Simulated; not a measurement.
# Sn2Ir (Fm-3m): a series of runs

One crystal, Sn2Ir, is run at these levels: LDA, PBEsol, r2SCAN, BLYP; tasks: band structure, density of states.

Program: an electronic-structure code. These are calculated values, not measurements. Logs are shortened: lines on timing, memory, paths and dates and some standing lists are left out, and cuts for length are marked.

## (1) The crystal as given

It takes space group Fm-3m (No. 225, cubic). The conventional cell has a = 6.338 Å, b = 6.338 Å, c = 6.338 Å, α = 90.00°, β = 90.00°, γ = 90.00°. Ir (site symmetry m-3m) has 8 Sn at 2.74 Å as nearest neighbours. Around Sn (site symmetry -43m) lie 4 Ir at 2.74 Å.

## (2) Band structure, LDA

input.yaml reads:

```yaml
crystal:
  lattice:
    - [0.0, 3.169, 3.169]
    - [3.169, 0.0, 3.169]
    - [3.169, 3.169, 0.0]
  atoms:
    - { symbol: Ir, position: [0.0, 0.0, 0.0] }
    - { symbol: Sn, position: [0.75, 0.75, 0.75] }
    - { symbol: Sn, position: [0.25, 0.25, 0.25] }
hamiltonian:
  xc: lda
  pseudopotentials: { kind: paw }
kpoints:
  mp_grid: { grid: [4, 4, 4] }
  band_path:
    path:
      - [[0.0, 0.0, 0.0], [0.5, 0.0, 0.5], [0.5, 0.25, 0.75], [0.375, 0.375, 0.75], [0.0, 0.0, 0.0], [0.5, 0.5, 0.5], [0.625, 0.25, 0.625], [0.5, 0.25, 0.75], [0.5, 0.5, 0.5], [0.375, 0.375, 0.75]]
      - [[0.625, 0.25, 0.625], [0.5, 0.0, 0.5]]
    npoints: 14
scf:
  occupations: { method: fermi_dirac, width: 0.05 }
  n_extra_bands: 7
output:
  forces: true
  stress: true
  eigenvalues: true
  fatbands: true
```

Potentials or basis: built-in PAW.

On the command line:

```
$ dft run input.yaml --threads 2 --pin off --max-ram 5632MiB --backend cpu --events-out ev --progress --plain --runs-dir out
```

Output:

```text
Warning: RAYON_NUM_THREADS=2 ignored (pool sized by the plan → 2); use --threads N
scf.n_extra_bands = 7 over 23 filled bands (N_el = 45.0): the run solves 30 bands
Engine: dft, aarch64-unknown-linux-gnu
Pseudopotentials: kind: paw
Pseudopotential: Ir, paw, valence charge 17, recommended cutoff 420 eV (normal), Ir.paw
Pseudopotential: Sn, paw, valence charge 14, recommended cutoff 420 eV (normal), Sn.paw
Functional definition: SPW92
  exchange = slater_x
  correlation = pw_c
Crystal: 3 atoms, lattice volume = 63.650 Å³
Basis set: ecut = 420 eV, 1243 PW (Γ)
Bands: 30, of which v1, the nominal top of the filled ones, is band 23 counted from 1 (22 counted from 0)
Symmetry: 48 space group operations
Space group: Fm-3m (ITA 225), of the structure as read, at distance tolerance 4.0e-5 Å
k-points: 8 of 64
Non-local potential: Ir, projectors of the file, l = 0: 3, l = 1: 2, l = 2: 2, l = 3: 1
Non-local potential: Sn, projectors of the file, l = 0: 2, l = 1: 2, l = 2: 2, l = 3: 2
PAW form: soft (Blöchl's): semilocal exchange-correlation on the pseudo side does not see the compensation charge
PAW frozen core: Ir, regenerated for the run's functional, and the local potential with it (the file was generated under x = pbe(κ = 0.804, μ = 0.2195149727645171), c = pbe(β = 0.06672455060314922))
PAW frozen core: Sn, regenerated for the run's functional, and the local potential with it (the file was generated under x = pbe(κ = 0.804, μ = 0.2195149727645171), c = pbe(β = 0.06672455060314922))
PAW one-centre angular grid: Ir, 590 points (default); XC on 64 Gauss nodes
PAW one-centre angular grid: Sn, 590 points (default); XC on 64 Gauss nodes
Initial density: superposition of atomic densities (neutral atoms: chi_scale 0, normalization atom), corrected by the library's trained network
Initial wavefunctions: pseudopotential atomic-orbital guess
Functional: x = slater, c = lda
SCF iter   1: F=—  HF=-23423.278035 eV  |F-HF|=—  |Δ(HF+E_count)|=         —  Δρ=6.94e-3  dr2=1.29e-2  ethr=1.77e-3  ⟨swp⟩=6.2  Hψ=1046  notcnv=0  defer=1
preconditioner: auto → LDOS  [insulator: Δε(μ)=0.134 eV  Ē_g=18.669 eV  σ=0.050 eV  W_gap=0.58  n_scr=14 (ndim 8)  ℏωp=28.3 eV  f_vac=0.036  D(μ)=3.10/eV (n_scr^D=26)  ε∞_Penn≈3.3  β→1.0]
SCF iter   2: F=—  HF=-23423.276188 eV  |F-HF|=—  |Δ(HF+E_count)|=   1.85e-3  Δρ=3.48e-3  dr2=6.93e-3  ethr=2.87e-5  ⟨swp⟩=2.0  Hψ=496  notcnv=0  defer=16
SCF iter   3: F=—  HF=-23423.272163 eV  |F-HF|=—  |Δ(HF+E_count)|=   4.03e-3  Δρ=5.95e-4  dr2=1.67e-4  ethr=1.54e-5  ⟨swp⟩=2.0  Hψ=416  notcnv=0  defer=16
SCF iter   4: F=—  HF=-23423.272137 eV  |F-HF|=—  |Δ(HF+E_count)|=   2.59e-5  Δρ=9.98e-5  dr2=9.57e-6  ethr=3.72e-7  ⟨swp⟩=2.4  Hψ=338  notcnv=0  defer=16
SCF iter   5: F=—  HF=-23423.272137 eV  |F-HF|=—  |Δ(HF+E_count)|=   5.00e-7  Δρ=3.01e-5  dr2=8.16e-7  ethr=2.13e-8  ⟨swp⟩=2.1  Hψ=360  notcnv=0  defer=16
SCF iter   6: F=-23423.272137 eV  HF=-23423.272137 eV  |F-HF|=5.82e-11  |Δ(HF+E_count)|=   1.50e-7  Δρ=7.26e-6  dr2=1.79e-8  ethr=2.22e-10  ⟨swp⟩=9.0  Hψ=1259  notcnv=0
SCF 1 converged in 6 iterations: F = -23423.272137 eV  dr2 = 1.79e-8
NSCF: frozen V_eff on 142 k-points
SCF converged after 6 iterations
Free energy (F): -23423.272137 eV
Harris-Foulkes:  -23423.272137 eV  (|F-HF|=5.82e-11)
Internal energy: -23423.246911 eV  (E = F + TS)
E sigma→0 (E₀):  -23423.259524 eV
Entropy (-TS):   -0.025226 eV (-8.409 meV/atom)
Fermi energy:    14.504760 eV
--- Per-component energies (eV) ---
  E_band       = -316.493218
  E_kinetic    = 1005.139246
  E_local      = -3273.536170  (includes V_loc(G=0)·N_el)
  E_nonlocal   = 26.515187
  E_hartree    = 1691.608342
  E_xc         = -1024.530726
  E_vxc        = -497.828166  (∫ρ·V_xc dr)
  E_paw        = -16950.338000  (= ΣΔE_a)
  E_vpaw       = -959.998086  (= ΣTr[D̂ρ^β])
  E_aug_tail   = 0.000050  (compensation charges beyond the density's cutoff)
  E_ewald      = -4899.366238
  E_core_change = 1.261399  (= ΣΔE_core)
  E_smearing   = -0.025226  (= −TS)
  E_closure    = 0.000000  (closes the sum)
  Σ components = -23423.272137   (vs F -23423.272137, Δ=0.00e0)
--- Forces (eV/Å), atoms counted from 1 ---
  atom   1  Ir    -0.00000000     0.00000000     0.00000000
  atom   2  Sn     0.00000000     0.00000000     0.00000000
  atom   3  Sn     0.00000000     0.00000000    -0.00000000
  max |Σ_I F_I| component: 1.48e-16 eV/Å
--- Stress (GPa, compression-positive) ---
       -2.991170       0.000000       0.000000
        0.000000      -2.991170       0.000000
        0.000000       0.000000      -2.991170
  P = ⅓ Tr σ = -2.9912 GPa (-29.912 kbar)
--- Band table (eV; the first three rows and the last of 8) ---
  k-point 0: bands = ["-77.1706", "-34.0274", "-34.0274", "-34.0274", "-7.0010", "-7.0010", "-6.8806", "-6.8806", "-6.8806", "-6.7196", "-6.7196", "-6.7196", "-6.5840", "-6.5840", "2.8538", "10.0496", "10.0496", "10.0496", "12.0646", "12.3268", "12.3268", "18.0565", "18.0565", "18.0565", "18.3710", "18.3710", "18.3710", "19.0792", "19.0792", "19.0792"]
  k-point 1: bands = ["-77.1706", "-34.0281", "-34.0274", "-34.0274", "-6.9409", "-6.9409", "-6.8703", "-6.8565", "-6.8565", "-6.7419", "-6.7419", "-6.7375", "-6.6470", "-6.6470", "3.6110", "8.1778", "10.3861", "10.3861", "12.1543", "12.1543", "13.3524", "14.5976", "15.9491", "15.9491", "17.5517", "18.6088", "18.6088", "20.0793", "21.1236", "21.1236"]
  k-point 2: bands = ["-77.1706", "-34.0287", "-34.0275", "-34.0275", "-6.8217", "-6.8050", "-6.8050", "-6.7986", "-6.7986", "-6.7973", "-6.7973", "-6.7947", "-6.7863", "-6.7863", "5.2188", "6.2189", "10.6619", "10.6619", "11.5521", "12.3956", "12.3956", "14.4180", "14.4180", "15.6945", "16.9655", "18.6207", "18.6207", "23.2801", "23.3610", "23.3610"]
  k-point 7: bands = ["-77.1706", "-34.0283", "-34.0283", "-34.0276", "-6.9057", "-6.9057", "-6.8676", "-6.8450", "-6.7945", "-6.7945", "-6.7629", "-6.7437", "-6.6856", "-6.6856", "6.6670", "6.6670", "8.7672", "9.5862", "11.9479", "11.9479", "11.9739", "12.4463", "13.6512", "17.8006", "17.8006", "19.9318", "20.3682", "21.5547", "24.0090", "25.3980"]
```

Run time: 5.3 s. Hardware: 2 threads of Arm Neoverse V2, shared host; peak memory 0.38 GiB.

What came out:

```yaml
Free_energy: -23423.2721 eV
Pressure: -3.0 GPa
Band_gap_on_the_k_mesh: none (metal or under the smearing width)
```

Levels at the corners of the path, in eV from the Fermi level:
```
point  band 20  band 21  band 22  band 23  band 24  band 25  band 26  band 27
    Γ    -2.18    -2.18     3.55     3.55     3.55     3.87     3.87     3.87
    X    -2.55    -2.55    -2.22    -2.02     1.19     3.31     8.06     8.06
    W    -2.56    -2.53    -2.06    -0.85     3.30     3.30     5.43     5.86
    K    -2.77    -2.25    -1.57    -1.22     1.79     4.65     5.51     5.95
    Γ    -2.18    -2.18     3.55     3.55     3.55     3.87     3.87     3.87
    L    -2.11    -2.11    -0.09    -0.09     1.19     2.46     4.12     4.12
    U    -2.77    -2.25    -1.57    -1.22     1.79     4.65     5.51     5.95
    W    -2.56    -2.53    -2.06    -0.85     3.30     3.30     5.43     5.86
    L    -2.11    -2.11    -0.09    -0.09     1.19     2.46     4.12     4.12
    K    -2.77    -2.25    -1.57    -1.22     1.79     4.65     5.51     5.95
    U    -2.77    -2.25    -1.57    -1.22     1.79     4.65     5.51     5.95
    X    -2.55    -2.55    -2.22    -2.02     1.19     3.31     8.06     8.06
```

Caveat: the k mesh is coarse (spacing up to 0.43 Å⁻¹), so the values aren't converged; spin-orbit coupling is left out, which moves the levels of the heavy elements; the PAW data sets come from PBE, with cores solved anew for the run's functional, which leaves a small shift of forces and pressure.

## (3) Band structure, PBEsol

Changes to input.yaml since step 2:

```diff
@@ -10,3 +10,3 @@
 hamiltonian:
-  xc: lda
+  xc: pbesol
   pseudopotentials: { kind: paw }
@@ -26,2 +26,2 @@
   eigenvalues: true
-  fatbands: true
+  fatbands: false
```

Potentials or basis: built-in PAW.

On the command line:

```
$ dft run input.yaml --threads 2 --pin off --max-ram 5632MiB --backend cpu --events-out ev --progress --plain --runs-dir out
```

Output:

```text
Warning: RAYON_NUM_THREADS=2 ignored (pool sized by the plan → 2); use --threads N
scf.n_extra_bands = 7 over 23 filled bands (N_el = 45.0): the run solves 30 bands
[... 4 set-up lines as earlier in the session ...]
Functional definition: PBEsol
[... 53 lines left out ...]
  atom   2  Sn     0.00000000    -0.00000000     0.00000000
  atom   3  Sn     0.00000000    -0.00000000     0.00000000
  max |Σ_I F_I| component: 1.39e-16 eV/Å
--- Stress (GPa, compression-positive) ---
       -0.687672      -0.000000       0.000000
        0.000000      -0.687672       0.000000
       -0.000000       0.000000      -0.687672
  P = ⅓ Tr σ = -0.6877 GPa (-6.877 kbar)
--- Band table (eV; the first three rows and the last of 8) ---
  k-point 0: bands = ["-76.9262", "-33.8352", "-33.8352", "-33.8352", "-6.8488", "-6.8488", "-6.7296", "-6.7296", "-6.7296", "-6.5691", "-6.5691", "-6.5691", "-6.4335", "-6.4335", "3.0577", "10.2255", "10.2255", "10.2255", "12.4116", "12.4886", "12.4886", "18.2460", "18.2460", "18.2460", "18.5721", "18.5721", "18.5721", "19.2062", "19.2062", "19.2062"]
  k-point 1: bands = ["-76.9262", "-33.8359", "-33.8353", "-33.8353", "-6.7890", "-6.7890", "-6.7193", "-6.7056", "-6.7056", "-6.5913", "-6.5913", "-6.5870", "-6.4962", "-6.4962", "3.8168", "8.4008", "10.5616", "10.5616", "12.3165", "12.3165", "13.5556", "14.8596", "16.1216", "16.1216", "17.7696", "18.8045", "18.8045", "20.2829", "21.2559", "21.2559"]
  k-point 2: bands = ["-76.9261", "-33.8366", "-33.8353", "-33.8353", "-6.6709", "-6.6542", "-6.6542", "-6.6475", "-6.6475", "-6.6459", "-6.6459", "-6.6439", "-6.6354", "-6.6354", "5.4307", "6.4373", "10.8338", "10.8338", "11.7388", "12.5651", "12.5651", "14.5836", "14.5836", "15.9200", "17.2373", "18.8107", "18.8107", "23.4773", "23.4919", "23.4919"]
  k-point 7: bands = ["-76.9261", "-33.8361", "-33.8361", "-33.8355", "-6.7538", "-6.7538", "-6.7166", "-6.6941", "-6.6438", "-6.6438", "-6.6123", "-6.5931", "-6.5347", "-6.5347", "6.9014", "6.9014", "8.9306", "9.7369", "12.1253", "12.1253", "12.1580", "12.6125", "13.8205", "18.0262", "18.0262", "20.1129", "20.4997", "21.8251", "24.3099", "25.5275"]
```

bands.tsv:

```text
# k_distance	band_0	band_1	band_2	band_3	band_4	band_5	band_6	band_7	band_8	band_9	band_10	band_11	band_12	band_13	band_14	band_15	band_16	band_17	band_18	band_19	band_20	band_21	band_22	band_23	band_24	band_25	band_26	band_27	band_28	band_29
[... 160 lines left out ...]
6.338645	-91.628299	-48.538932	-48.537661	-48.537658	-21.528937	-21.472245	-21.415603	-21.351223	-21.351196	-21.341164	-21.341095	-21.298071	-21.258098	-21.141358	-8.303333	-7.024096	-6.487767	-3.027433	-3.007410	-2.562824	-2.560214	-2.234286	-2.042218	1.239914	3.274589	8.068201	8.085529	8.348094	9.417920	10.779259
6.363680	-91.628299	-48.538934	-48.537659	-48.537659	-21.529221	-21.472441	-21.415512	-21.351287	-21.351287	-21.341020	-21.341020	-21.298209	-21.257955	-21.141016	-8.304673	-7.020790	-6.490398	-3.005609	-3.005609	-2.561686	-2.561686	-2.253664	-2.047428	1.234964	3.268933	8.125799	8.125799	8.310366	9.372605	10.905050
```

It took 3.3 s on 2 threads of Arm Neoverse V2, shared host; peak memory 0.38 GiB.

Results:

- Free energy: -23699.4151 eV
- Pressure: -0.7 GPa
- Band gap on the k mesh: none (metal or under the smearing width)

Levels at the corners of the path, in eV from the Fermi level:
| point | band 21 | band 22 | band 23 | band 24 | band 25 | band 26 |
| --- | --- | --- | --- | --- | --- | --- |
| Γ | -2.21 | 3.54 | 3.54 | 3.54 | 3.87 | 3.87 |
| X | -2.56 | -2.25 | -2.05 | 1.23 | 3.27 | 8.13 |
| W | -2.54 | -2.09 | -0.88 | 3.32 | 3.32 | 5.41 |
| K | -2.26 | -1.59 | -1.25 | 1.82 | 4.61 | 5.56 |
| Γ | -2.21 | 3.54 | 3.54 | 3.54 | 3.87 | 3.87 |
| L | -2.14 | -0.12 | -0.12 | 1.22 | 2.54 | 4.11 |
| U | -2.26 | -1.59 | -1.25 | 1.82 | 4.61 | 5.56 |
| W | -2.54 | -2.09 | -0.88 | 3.32 | 3.32 | 5.41 |
| L | -2.14 | -0.12 | -0.12 | 1.22 | 2.54 | 4.11 |
| K | -2.26 | -1.59 | -1.25 | 1.82 | 4.61 | 5.56 |
| U | -2.26 | -1.59 | -1.25 | 1.82 | 4.61 | 5.56 |
| X | -2.56 | -2.25 | -2.05 | 1.23 | 3.27 | 8.13 |

Caveat: the k mesh is coarse (spacing up to 0.43 Å⁻¹), so the values aren't converged; spin-orbit coupling is left out, which moves the levels of the heavy elements; the PAW data sets come from PBE, with cores solved anew for the run's functional, which leaves a small shift of forces and pressure.

## (4) Band structure, r2SCAN

Changes to input.yaml since step 3:

```diff
@@ -10,3 +10,3 @@
 hamiltonian:
-  xc: pbesol
+  xc: r2scan
   pseudopotentials: { kind: paw }
@@ -27 +27,5 @@
   fatbands: false
+  write_density: true
+  write_potential: true
+  elf: true
+  volumetric_format: npy
```

On the command line:

```
$ dft run input.yaml --threads 2 --pin off --max-ram 5632MiB --backend cpu --events-out ev --progress --plain --runs-dir out
```

It took 7.2 s on 2 threads of Arm Neoverse V2, shared host; peak memory 0.55 GiB.

The run converged. Its results:

```
Free energy            : -24026.8656 eV
Pressure               : 0.5 GPa
Band gap on the k mesh : none (metal or under the smearing width)
```

Levels at the corners of the path, in eV from the Fermi level:
| point | band 20 | band 21 | band 22 | band 23 | band 24 | band 25 | band 26 | band 27 |
| --- | --- | --- | --- | --- | --- | --- | --- | --- |
| Γ | -2.40 | -2.00 | 3.71 | 3.71 | 3.71 | 4.10 | 4.10 | 4.10 |
| X | -2.67 | -2.67 | -2.41 | -2.21 | 1.44 | 3.54 | 8.69 | 8.69 |
| W | -2.70 | -2.66 | -2.25 | -0.97 | 3.60 | 3.60 | 5.75 | 6.16 |
| K | -2.92 | -2.36 | -1.71 | -1.36 | 2.05 | 4.93 | 6.03 | 6.28 |
| Γ | -2.40 | -2.00 | 3.71 | 3.71 | 3.71 | 4.10 | 4.10 | 4.10 |
| L | -2.28 | -2.28 | -0.16 | -0.16 | 1.54 | 2.86 | 4.37 | 4.37 |
| U | -2.92 | -2.36 | -1.71 | -1.36 | 2.05 | 4.93 | 6.03 | 6.28 |
| W | -2.70 | -2.66 | -2.25 | -0.97 | 3.60 | 3.60 | 5.75 | 6.16 |
| L | -2.28 | -2.28 | -0.16 | -0.16 | 1.54 | 2.86 | 4.37 | 4.37 |
| K | -2.92 | -2.36 | -1.71 | -1.36 | 2.05 | 4.93 | 6.03 | 6.28 |
| U | -2.92 | -2.36 | -1.71 | -1.36 | 2.05 | 4.93 | 6.03 | 6.28 |
| X | -2.67 | -2.67 | -2.41 | -2.21 | 1.44 | 3.54 | 8.69 | 8.69 |

Caveat: the k mesh is coarse (spacing up to 0.43 Å⁻¹), so the values aren't converged; spin-orbit coupling is left out, which moves the levels of the heavy elements; the PAW data sets come from PBE, with cores solved anew for the run's functional, which leaves a small shift of forces and pressure.

## (5) Density of states, BLYP

input.yaml reads:

```yaml
crystal:
  lattice:
    - [0.0, 3.169, 3.169]
    - [3.169, 0.0, 3.169]
    - [3.169, 3.169, 0.0]
  atoms:
    - { symbol: Ir, position: [0.0, 0.0, 0.0] }
    - { symbol: Sn, position: [0.75, 0.75, 0.75] }
    - { symbol: Sn, position: [0.25, 0.25, 0.25] }
hamiltonian:
  xc: blyp
  pseudopotentials: { kind: paw }
kpoints:
  mp_grid: { grid: [7, 7, 7] }
scf:
  occupations: { method: methfessel_paxton, width: 0.2 }
  n_extra_bands: 7
output:
  forces: true
  stress: true
  eigenvalues: true
  dos: { projected: false, de: 0.05, nscf_kmesh: { grid: [11, 11, 11] } }
```

On the command line:

```
$ dft run input.yaml --threads 2 --pin off --max-ram 5632MiB --backend cpu --events-out ev --progress --plain --runs-dir out
```

Run time: 2.2 s. Hardware: 2 threads of Arm Neoverse V2, shared host; peak memory 0.34 GiB.

The run converged. Its results:

```
Free energy                          : -24042.2793 eV
Pressure                             : 12.7 GPa
Band gap on the k mesh               : none (metal or under the smearing width)
Density of states at the Fermi level : 1.47 states/eV per cell
```

Levels at points of the mesh, in eV from the Fermi level:
```csv
k point,band 20,band 21,band 22,band 23,band 24,band 25
"(0.00, 0.00, 0.00)",-2.10,-2.10,3.67,3.67,3.67,3.98
```

States per cell in windows of 1 eV (zero at the Fermi level; states under -8 eV left out):
| from (eV) | total |
| --- | --- |
| -8.0 | 1.36 |
| -7.0 | 0.49 |
| -6.0 | 0.57 |
| -5.0 | 2.05 |
| -4.0 | 2.74 |
| -3.0 | 3.96 |
| -2.0 | 2.01 |
| -1.0 | 1.84 |
| 0.0 | 0.76 |
| 1.0 | 1.51 |
| 2.0 | 0.80 |
| 3.0 | 1.40 |
| 4.0 | 2.10 |
| 5.0 | 2.29 |
| 6.0 | 1.55 |
| 7.0 | 1.28 |

Caveat: the PAW data sets come from PBE, with cores solved anew for the run's functional, which leaves a small shift of forces and pressure.

## (6) Summary

```tsv
task	level	k mesh	cutoff (eV)	smearing	points for each segment of the path	mesh quality	gap on the mesh (eV)	pressure (GPa)
band structure	LDA	4 × 4 × 4	420	fermi-dirac 0.05 eV	14	coarse	none	-3.0
band structure	PBEsol	4 × 4 × 4	420	fermi-dirac 0.05 eV	14	coarse	none	-0.7
band structure	r2SCAN	4 × 4 × 4	500	fermi-dirac 0.05 eV	14	coarse	none	0.5
density of states	BLYP	7 × 7 × 7	420	methfessel-paxton 0.2 eV	-	not flagged	none	12.7
```

Alike in all rows: potentials or basis built-in PAW; no spin polarisation; cell as given.

Caveats: some runs use coarse meshes; the PAW data sets come from PBE, with cores solved anew for the run's functional, which leaves a small shift of forces and pressure; spin-orbit coupling is left out, which moves the levels of the heavy elements (some runs).

Absolute energies hang on the potentials; compare differences alone.
